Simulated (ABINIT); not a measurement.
Runs of ABINIT 10.8.3 (patched build) on CSO. It takes space group Cm (No. 8, monoclinic). The conventional cell has a = 5.201 Å, b = 7.256 Å, c = 4.245 Å, α = 90.00°, β = 102.67°, γ = 90.00°. S (site symmetry m) is surrounded by 1 C at 1.56 Å. O (site symmetry m) has 1 C at 1.18 Å as nearest neighbours. Around C (site symmetry m) lie 1 O at 1.18 Å. The cell comes from a database or a generator and needn't be the stable form of this composition.

```tsv
task	level	potentials or basis	cell	cutoff (eV)	fine-grid cutoff	gap on the mesh (eV)	pressure (GPa)	largest force (eV/Å)
band structure	LDA	JTH PAW LDA v2.0	as given	626	1224.51 eV	(b)	-2.3	1.33
band structure	r2SCAN	JTH PAW PBE v2.0	as given	762	1360.57 eV	5.29	-1.0	1.42
band structure	PBEsol	PseudoDojo NC SR PBEsol v0.4.1 standard	as given	1143	-	(a)	-0.7	1.08
single point	PBEsol	PseudoDojo NC SR PBEsol v0.4.1 standard	atoms moved at random, drawn with an rms of 0.05 Å	1143	-	4.54	1.6	7.90
```

Alike in all rows: no spin polarisation; k mesh 7 × 7 × 7; smearing fermi-dirac 0.05 eV.

Task: Fill in the values left out.

Result: (a) 4.90; (b) 4.76.

Caveats: the atomic spheres overlap (some runs); forces of over 1 eV/Å show positions far from the minimum, so gaps and moduli don't describe the material at rest (some runs); the PAW data sets were made with another functional, which shifts forces and pressure a little (some runs); an odd mesh through Γ misses points on the zone boundary, where band edges often lie (some runs).

Wall times with 3 atoms in the input: LDA band structure, 47 s; PBEsol single point, 2.5 min; PBEsol band structure, 2.6 min; r2SCAN band structure, 3.9 min. They ran on 4 MPI ranks of Intel Xeon Platinum 8488C (Sapphire Rapids). Launch command: `mpirun --bind-to none -np 4 abinit run.abi > log 2>&1`. Each time covers all that its run computed. The hosts were shared, so the times are rough.
